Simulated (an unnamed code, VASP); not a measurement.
**Two plane-wave programs on InP**

```
In P
1.0
     0.02564    2.93050    2.93050
     2.93050    0.02564    2.93050
     2.95614    2.95614    0.00000
In P
1 1
Direct
  0.00000 0.00000 0.00000
  0.75000 0.75000 0.75000
```

Change from the starting cell: strain +0.0175 x Voigt [0, 0, 0, 0, 0, 1], atoms carried along.

Alike in both runs: task single point; functional PBE; k mesh 8 × 8 × 8; occupations gaussian, width 0.05 eV; no spin polarisation.

|  | VASP | unnamed code |
| --- | --- | --- |
| version | VASP 6.6.1 | unnamed code |
| potentials or method | VASP PAW PBE potentials, release 64 (In_d, P) | scalar-relativistic, plane waves, PAW |
| plane-wave cutoff (eV) | 520 | 420 |
| valence electrons in the cell | 18 | 18 |

```csv
,VASP,unnamed code,unnamed code less VASP
gap on the k mesh at the Fermi level (eV),0.68,0.69,+0.004
least direct gap on the mesh (eV),0.68,0.69,+0.004
pressure (GPa),3.3,3.4,+0.06
largest component of the traceless stress (GPa),1.26,1.27,+0.005
rms of the force components (eV/Å),0.088,0.089,+0.0010
```

Atom by atom the forces differ by 0.001 eV/Å (rms over components).

Caveats: spin-orbit coupling is left out, which moves the levels of the heavy elements.

Cost of the runs:

|  | VASP | unnamed code |
| --- | --- | --- |
| wall time | not given | 9.9 s |
| run on | 1 core | 1 thread |
| processor | Intel Xeon Platinum 8259CL (Skylake/Cascade Lake) | Arm Neoverse V1 |
| launch command | `mpirun -np 1 vasp_std > vasp.out` | `dft run input.yaml --threads 1 --pin off --max-ram 2560MiB --backend cpu --events-out ev --progress --plain --runs-dir out` |

Each run was timed once on a host shared with other jobs, which can slow it. A run may also have computed things that aren't shown. The unnamed code was a development build.
